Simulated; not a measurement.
Wanted: the native input for a run.

```yaml
Task: single point
Functional: PBEsol
Potentials_or_basis: built-in PAW
Cutoff: "420 eV (not typed: the program's choice for these potentials)"
k_mesh: 6 × 6 × 4
Occupations: fermi-dirac, width 0.05 eV
Spin: collinear spin, ferromagnetic start
Starting_moments: "[0.0, 0.0, 5.0, 5.0, 0.0, 0.0] μB"
Fixed_moment: 10 μB
```

The system is MnAlGe.

```
CELL_PARAMETERS angstrom
3.91400 0.00000 0.00000
0.00000 3.91400 0.00000
0.00000 0.00000 5.93300
ATOMIC_POSITIONS crystal
Ge 0.00000 0.50000 0.72000
Ge 0.50000 0.00000 0.28000
Mn 0.50000 0.50000 0.00000
Mn 0.00000 0.00000 0.00000
Al 0.00000 0.50000 0.27300
Al 0.50000 0.00000 0.72700
```

These files were run (other wordings do the same):

input.yaml

```yaml
crystal:
  lattice:
    - [3.914, 0.0, 0.0]
    - [0.0, 3.914, 0.0]
    - [0.0, 0.0, 5.933]
  atoms:
    - { symbol: Ge, position: [0.0, 0.5, 0.72] }
    - { symbol: Ge, position: [0.5, 0.0, 0.28] }
    - { symbol: Mn, position: [0.5, 0.5, 0.0], spin: 5.0 }
    - { symbol: Mn, position: [0.0, 0.0, 0.0], spin: 5.0 }
    - { symbol: Al, position: [0.0, 0.5, 0.273] }
    - { symbol: Al, position: [0.5, 0.0, 0.727] }
hamiltonian:
  xc: pbesol
  pseudopotentials: { kind: paw }
magnetization:
  spin_polarized: true
  initial_magnetization: 10.0
  spin_locking: { lock_magnetization: hard }
kpoints:
  mp_grid: { grid: [6, 6, 4] }
scf:
  occupations: { method: fermi_dirac, width: 0.05 }
  lower_state_search: "off"
output:
  forces: true
  stress: true
  eigenvalues: true
```

Potentials or basis: built-in PAW.

Launch:

```bash
$ dft run input.yaml --threads 2 --pin off --max-ram 5632MiB --backend cpu --events-out ev --progress --plain --runs-dir out
```

Results of the run:

| Quantity | Value |
| --- | --- |
| Pressure | 19.7 GPa |
| Largest force | 2.122 eV/Å |
| Net moment | 10.00 μB per cell |
| Absolute moment | 10.01 μB per cell |
| Site moments | Ge +0.25; Mn +3.68; Al +0.22 μB |

Caveat: the total moment is fixed, so each spin has its own Fermi level; the PAW data sets come from PBE, with cores solved anew for the run's functional, which leaves a small shift of forces and pressure; forces of over 1 eV/Å show positions far from the minimum, so gaps and moduli don't describe the material at rest; the thresholds are loose for stress.

Run time: 8 s on 2 threads of Intel(R) Xeon(R) Platinum 8259CL CPU @ 2.50GHz (Skylake/Cascade Lake), with other jobs on the host, peak memory 0.54 GiB.
